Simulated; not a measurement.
# TePb: one crystal by all-electron and frozen-core methods

Does the method matter for TePb? The same cell, functional and mesh are run with full-potential LAPW, PAW on the default files and all-electron PAW on datasets made for the crystal.

Computed with an electronic-structure code (DFT PBE, scalar-relativistic, unless a step's input says otherwise).

### 1 The starting structure

The structure is cubic, space group Fm-3m (No. 225). Conventional cell: a = 6.454 Å, b = 6.454 Å, c = 6.454 Å, α = 90.00°, β = 90.00°, γ = 90.00°. Te (site symmetry m-3m) has 6 Pb at 3.23 Å as nearest neighbours. Pb (site symmetry m-3m) has 6 Te at 3.23 Å as nearest neighbours.

Structure file:

```
CELL_PARAMETERS angstrom
0.00000 3.22700 3.22700
3.22700 0.00000 3.22700
3.22700 3.22700 0.00000
ATOMIC_POSITIONS crystal
Te 0.50000 0.50000 0.50000
Pb 0.00000 0.00000 0.00000
```

The cell is a deposited one (Crystallography Open Database entry 9008696); the temperature and pressure of the measurement aren't taken into account, and nothing was relaxed.

Atoms are numbered in the order of the input: Te1, Pb2.

### 2 Full-potential LAPW

The input, input.yaml:

```yaml
crystal:
  lattice:
    - [0.0, 3.227, 3.227]
    - [3.227, 0.0, 3.227]
    - [3.227, 3.227, 0.0]
  atoms:
    - { symbol: Te, position: [0.5, 0.5, 0.5] }
    - { symbol: Pb, position: [0.0, 0.0, 0.0] }
kpoints:
  mp_grid: { grid: [10, 10, 10] }
  band_path:
    path:
      - [0.0, 0.0, 0.0]
      - [0.5, 0.0, 0.5]
      - [0.625, 0.25, 0.625]
      - [0.375, 0.375, 0.75]
      - [0.0, 0.0, 0.0]
      - [0.5, 0.5, 0.5]
      - [0.5, 0.25, 0.75]
      - [0.5, 0.0, 0.5]
    npoints: 14
scf:
  occupations: { method: fermi_dirac, width: 0.03 }
hamiltonian:
  xc: pbe
  pseudopotentials: { kind: all_electron, lapw: { basis_error: 0.0005 } }
output:
  forces: true
  stress: true
  eigenvalues: true
  populations: true
  dos: { projected: true, de: 0.2, e_range: [-14, 8] }
```

Started as:

```
dft run input.yaml --threads 1 --pin off --max-ram 2048MiB --backend cpu --events-out ev --progress --plain --runs-dir out
```

### 3 PAW on the default files

Changes to input.yaml since step 2:

```diff
@@ -25,3 +25,3 @@
   xc: pbe
-  pseudopotentials: { kind: all_electron, lapw: { basis_error: 0.0005 } }
+  pseudopotentials: { kind: paw }
 output:
@@ -30,3 +30,9 @@
   eigenvalues: true
+  efg: { contact_densities: true }
   populations: true
+  bader: true
   dos: { projected: true, de: 0.2, e_range: [-14, 8] }
+  write_density: true
+  write_potential: true
+  elf: true
+  volumetric_format: npy
```

### 4 All-electron PAW on datasets made for the crystal

Changes to input.yaml since step 3:

```diff
@@ -20,3 +20,3 @@
       - [0.5, 0.0, 0.5]
-    npoints: 14
+    npoints: 8
 scf:
@@ -25,3 +25,3 @@
   xc: pbe
-  pseudopotentials: { kind: paw }
+  pseudopotentials: { kind: all_electron, datasets: crystal }
 output:
@@ -31,8 +31 @@
   efg: { contact_densities: true }
-  populations: true
-  bader: true
-  dos: { projected: true, de: 0.2, e_range: [-14, 8] }
-  write_density: true
-  write_potential: true
-  elf: true
-  volumetric_format: npy
```

(Steps that only read results are left out.)

Q: Predict the outcome of this session. Wanted: pressure; gap; Bader charges; highest ELF.

As calculated:

| quantity | value |
| --- | --- |
| pressure | LAPW 2.32, PAW 2.31, crystal datasets 2.32 GPa |
| gap (LAPW) | 0.72 eV, direct at L |
| Bader charges (PAW) | Te1 -0.69, Pb2 +0.69 e |
| highest ELF (PAW) | 0.67, 1.32 Å from Te |

At this geometry the cell is under compression of 2.3 GPa, so it would expand if let go. The gap is 0.72 eV, direct at L. Spin-orbit coupling is left out, though the cell holds Pb; it can shift such gaps by tenths of an eV. Measured gap of TePb: 0.19 eV (direct; 4.2 K; a printed reference work, monograph). This calculation gives 0.72 eV (+279.7 %). Semilocal functionals fall short of gaps. The calculation has no temperature and no excitons, and leaves out spin-orbit coupling. Te 5p states make 75 % of the projected weight in the top eV of the valence band. The projection holds only the free atom's occupied shells (Te 5s, Te 5p, Pb 6s, Pb 6p in this range). PAW lies less than 0.01 GPa from LAPW in pressure and less than 0.01 eV in the gap.

**Sources of the measured values.**

From a printed reference work, monograph, for a bulk crystal of TePb at 4.2 K: band gap 0.19 eV (direct).

Time and hardware: 3 timed runs behind this (inputs of 2 atoms) took 18 to 32 s of wall time each, on one thread of Intel Xeon Platinum 8259CL (Skylake/Cascade Lake). The hosts were shared, so the times are rough. The program was a development build.
